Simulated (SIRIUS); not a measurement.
**TlCl under changes of volume**

One of the cells (28.743 Å³/atom); the others are scaled copies at fixed shape and fractional positions:

```
Tl Cl
1.0
     3.85939    0.00000    0.00000
     0.00000    3.85939    0.00000
     0.00000    0.00000    3.85939
Tl Cl
1 1
Direct
  0.00000 0.00000 0.00000
  0.50000 0.50000 0.50000
```

* Program: SIRIUS 7.10.0
* Functional: PBE
* Potentials or basis: PseudoDojo 0.4.1 PBE standard (scalar relativistic)
* Cutoff: 849 eV
* Density cutoff: 3397 eV
* k mesh: 7 × 7 × 7
* Occupations: fermi-dirac, width 0.05 eV
* Spin: no spin polarisation

| volume (Å³/atom) | energy over the lowest point (meV/atom) | pressure (GPa) | gap on the mesh (eV) |
| --- | --- | --- | --- |
| 26.488 | 28.35 | 3.3 | 2.46 |
| 27.052 | 18.17 | 2.5 | 2.49 |
| 27.615 | ? | ? | ? |
| 28.743 | 1.69 | 0.7 | 2.57 |
| 29.306 | 0.05 | 0.2 | 2.59 |
| 29.870 | 0.00 | -0.2 | 2.62 |

Question: What does the run at 27.615 Å³/atom give?

Answer: Energy over the lowest point 10.52 meV/atom; pressure 1.8 GPa; gap on the mesh 2.52 eV.

Worked out: A Birch-Murnaghan fit of order 3 (a polynomial in V^(-2/3)) to the other rows has its minimum at 29.61 Å³/atom with B0 = V·E''(V) = 22 GPa and B' = 5.0. It gives 10.52 meV/atom at 27.615 Å³/atom, against the run's 10.52, and -dE/dV = 1.8 GPa, against 1.8. A straight line through the other rows of the gap, of slope 1.31 eV per unit of ln V, gives 2.52 eV, against the run's 2.52.

Energies are extrapolated to zero smearing.

Caveats: spin-orbit coupling is left out, which as a rule narrows the gap of such compounds by several tenths of an eV; an odd mesh through Γ misses points on the zone boundary, where band edges often lie.

Cost: 6 timed runs behind this (PBE single point; inputs of 2 atoms) took 33 to 36 s of wall time each (median 34 s), on one thread of Arm Neoverse V1. The hosts were shared with other jobs.
